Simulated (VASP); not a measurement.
Set up this calculation in VASP 6.6.1, as the native input.

```yaml
Task: relaxation of shape and atoms at fixed volume
Functional: rev-vdW-DF2
Potentials_or_basis: VASP PAW PBE potentials, release 64 (C, S, O)
Cutoff: 600 eV
k_mesh: 9 × 9 × 7
Occupations: gaussian, width 0.03 eV
Spin: no spin polarisation
Further_INCAR_settings: ALGO = Normal; EDIFF = 1e-07; IBRION = 2; EDIFFG = -0.01; NSW = 40; ISIF = 4
```

The structure of CSO lies in POSCAR:

```
CSO                                     
1.0
    3.0015241802      1.7329307935      1.9237160660
   -3.0015241802      1.7329307935      1.9237160660
    0.0000000000     -3.4658615869      1.9237160660
  C               S               O             
     1     1     1
Direct
     0.7986628472055002    0.7986628472055002    0.7986628472055002
     0.5304645831798633    0.5304645831798633    0.5304645831798775
     0.0010725696146343    0.0010725696146343    0.0010725696146272
```

The cell comes from a database or a generator and needn't be the stable form of this composition.

The cell isn't the ideal one: a relaxed cell with its volume scaled by 0.98.

These files were run (other wordings do the same):

INCAR

```
PREC = Accurate
ENCUT = 600
EDIFF = 1E-7
ISMEAR = 0
SIGMA = 0.03
LREAL = False
LASPH = True
NELM = 80
ALGO = Normal
ISIF = 4
LWAVE = False
LCHARG = False
GGA = MK
LUSE_VDW = True
AGGAC = 0.0
PARAM1 = 0.1234
PARAM2 = 0.711357
ZAB_VDW = -1.8867
IBRION = 2
NSW = 40
EDIFFG = -0.01
```

KPOINTS

```
regular mesh
0
Gamma
  9 9 7
```

Potentials or basis: VASP PAW PBE potentials, release 64 (C, S, O).

Launch:

```console
$ cat potpaw_PBE.64/C/POTCAR potpaw_PBE.64/S/POTCAR potpaw_PBE.64/O/POTCAR > POTCAR
$ mpirun -np 1 vasp_std > vasp.out
```

It gave:

The energy gained by relaxing is 1.9 meV/atom and the ionic steps are 9. The pressure after relaxing is 0.2 GPa. The band gap on the k mesh is 4.51 eV, indirect (least direct gap 4.67 eV).

Caveat: the standard files for N, O and F lose accuracy on very short bonds; the PAW data sets were made with another functional, which shifts forces and pressure a little; an odd mesh through Γ misses points on the zone boundary, where band edges often lie.

Wall time 4.9 min on 1 thread of AMD EPYC 9R45 96-Core Processor (Zen 5), on a shared host, peak memory 0.47 GiB.
